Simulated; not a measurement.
Runs of the program on TiPd. It takes space group Pm-3m (No. 221, cubic). The conventional cell has a = 3.180 Å, b = 3.180 Å, c = 3.180 Å, α = 90.00°, β = 90.00°, γ = 90.00°. Pd (site symmetry m-3m) has 8 Ti at 2.75 Å as nearest neighbours. Ti (site symmetry m-3m) is surrounded by 8 Pd at 2.75 Å.

```tsv
task	level	cell	points for each segment of the path	gap on the mesh (eV)	pressure (GPa)	relaxed volume (Å³/atom)
band structure	HSEsol	as given	4	none	(b)	-
relaxation of cell and atoms	PBE0	relaxed	-	none	0.0	(a)
relaxation of cell and atoms	HSEsol	relaxed	-	none	0.0	15.22
single point	PBE0	as given	-	none	-4.8	-
relaxation of cell and atoms	PBEsol0	relaxed	-	none	0.0	15.19
single point	B3LYP	as given	-	none	1.0	-
```

Alike in all rows: potentials or basis built-in PAW; no spin polarisation; k mesh 4 × 4 × 4; cutoff (eV) 420; smearing fermi-dirac 0.05 eV; the mesh is coarse, so values aren't converged.

Problem. Fill in the values left out.

Solution. (a) 15.61; (b) -8.8.

Caveats: all runs use coarse meshes; the PAW data sets come from PBE, with cores solved anew for the run's functional, which leaves a small shift of forces and pressure; the thresholds are loose for stress (some runs); the plane-wave basis is chosen anew once the cell has moved, so the energies of steps on either side of that aren't comparable (some runs).

A k mesh can miss the band edges, and the runs leave out spin-orbit coupling on Pd.

A gap of «none» marks a metal or a gap under the smearing width.

Wall time of the runs with 2 atoms in the input: B3LYP single point, 5.5 s; PBE0 single point, 7.9 s; HSEsol cell relaxation, 15 s; PBEsol0 cell relaxation, 19 s; HSEsol band structure, 21 s; PBE0 cell relaxation, 29 s. They ran on 2 threads of various AMD EPYC and Intel Xeon processors. Each time covers all that its run computed. The hosts were shared, so the times are rough. The program was a development build.
